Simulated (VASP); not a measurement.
BaSnF4:

```
CELL_PARAMETERS angstrom
4.33358 0.00000 0.00000
0.00000 4.33358 0.00000
0.00000 0.00000 11.15427
ATOMIC_POSITIONS crystal
Ba 0.00000 0.50000 0.63493
Ba 0.50000 0.00000 0.36507
Sn 0.00000 0.50000 0.12607
Sn 0.50000 0.00000 0.87393
F 0.00000 0.00000 0.81433
F 0.50000 0.50000 0.81433
F 0.50000 0.50000 0.18567
F 0.00000 0.00000 0.18567
F 0.00000 0.00000 0.50000
F 0.50000 0.50000 0.50000
F 0.00000 0.50000 0.31283
F 0.50000 0.00000 0.68717
```

The cell comes from a database or a generator and needn't be the stable form of this composition.

| Quantity | Value |
| --- | --- |
| Program | VASP 6.6.1 |
| Task | relaxation of cell and atoms |
| Functional | PBE |
| Dispersion | D3(BJ) |
| Potentials or basis | VASP PAW PBE potentials, release 64 (Ba_sv, Sn_d, F) |
| Cutoff | 600 eV |
| k mesh | 6 × 6 × 4 |
| Occupations | gaussian, width 0.03 eV |
| Spin | no spin polarisation |

At the start: pressure 1.8 GPa; volume 17.46 Å³/atom.

Question: How do energy, volume and symmetry change on relaxing?

Answer: Over 27 steps the energy falls by 4.8 meV/atom and the volume is 17.54 Å³/atom (+0.5 %); space group P4/nmm (No. 129, to 0.05 Å).

Step by step:
| step | energy change (eV) | largest force (eV/Å) | pressure (GPa) | volume (Å³) |
| --- | --- | --- | --- | --- |
| 1 | 0.0000 | 0.4529 | 1.78 | 209.48 |
| 2 | -0.0189 | 0.4939 | -0.73 | 215.41 |
| 3 | -0.0292 | 0.1582 | 0.16 | 213.14 |
| 4 | -0.0376 | 0.0955 | 0.01 | 214.33 |
| 5 | -0.0410 | 0.0886 | -0.14 | 215.60 |
| 6 | -0.0410 | 0.0957 | -0.15 | 215.72 |
| 7 | -0.0433 | 0.0641 | -0.12 | 215.41 |
| 8 | -0.0472 | 0.0382 | -0.06 | 214.48 |
| 9 | -0.0475 | 0.0700 | -0.02 | 214.07 |
| 10 | -0.0498 | 0.0646 | 0.04 | 213.58 |
| 11 | -0.0511 | 0.1781 | 0.21 | 212.30 |
| 12 | -0.0514 | 0.1428 | 0.16 | 212.70 |
| 13 | -0.0524 | 0.0522 | -0.03 | 212.73 |
| 14 | -0.0525 | 0.0353 | -0.07 | 212.74 |
| 15 | -0.0528 | 0.0361 | -0.06 | 212.59 |
| 16 | -0.0535 | 0.0361 | 0.00 | 212.13 |
| 17 | -0.0542 | 0.0483 | 0.10 | 211.22 |
| 18 | -0.0546 | 0.0459 | 0.09 | 211.20 |
| 19 | -0.0555 | 0.0397 | 0.07 | 211.13 |
| 20 | -0.0569 | 0.0286 | 0.01 | 211.00 |
| 21 | -0.0572 | 0.0500 | -0.07 | 210.74 |
| 22 | -0.0574 | 0.0340 | -0.03 | 210.83 |
| 23 | -0.0576 | 0.0349 | -0.08 | 210.60 |
| 24 | -0.0576 | 0.0152 | -0.07 | 210.68 |
| 25 | -0.0576 | 0.0199 | -0.07 | 210.67 |
| 26 | -0.0576 | 0.0184 | 0.08 | 210.15 |
| 27 | -0.0577 | 0.0038 | -0.01 | 210.46 |

Final structure:
```xyz
12
Lattice="4.4085 0.0000 0.0000 0.0000 4.4085 0.0000 0.0000 0.0000 10.8293" Properties=species:S:1:pos:R:3 pbc="T T T"
Ba    0.0000    2.2042    6.8912
Ba    2.2042    0.0000    3.9381
Sn    0.0000    2.2042    1.2768
Sn    2.2042    0.0000    9.5524
F     0.0000    0.0000    8.9140
F     2.2042    2.2042    8.9140
F     2.2042    2.2042    1.9153
F     0.0000    0.0000    1.9153
F     0.0000    0.0000    5.4146
F     2.2042    2.2042    5.4146
F     0.0000    2.2042    3.3795
F     2.2042    0.0000    7.4498
```

Run time: the PBE+D3(BJ) cell relaxation behind this (12 atoms in its input) took 39 min of wall time on 4 MPI ranks of Intel Xeon Platinum 8488C (Sapphire Rapids). The command was `mpirun -np 4 vasp_std > vasp.out`. The host was shared, so the time is rough.
